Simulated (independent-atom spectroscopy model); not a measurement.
## Electron backscattering and penetration of NaYO₂

Material: NaYO₂, density 4.387 g/cm³ (from a cell in the Crystallography Open Database). Simulated by single-scattering Monte Carlo in a thick homogeneous target (6000 tracks per energy, so values carry statistical noise): Dirac partial-wave elastic cross sections of free atoms and continuous slowing down by the Joy-Luo formula, without straggling or secondary electrons. Tracks are followed down to 3 % of the beam energy or 100 eV, whichever is larger.

Beam tilt 0° from the normal.

```tsv
beam (keV)	backscatter coefficient	mean exit energy / beam energy	depth holding 99 % of tracks (nm)	median deposition depth (nm)	radius holding 90 % of exits (nm)
5	0.25	0.68	210	70	110
15	0.25	0.67	1300	410	710
30	0.26	0.67	4100	1300	2400
```

Run: 1.8 s of CPU time on 1 thread of Intel(R) Xeon(R) Processor @ 2.60GHz (shared host), peak memory 0.87 GiB.
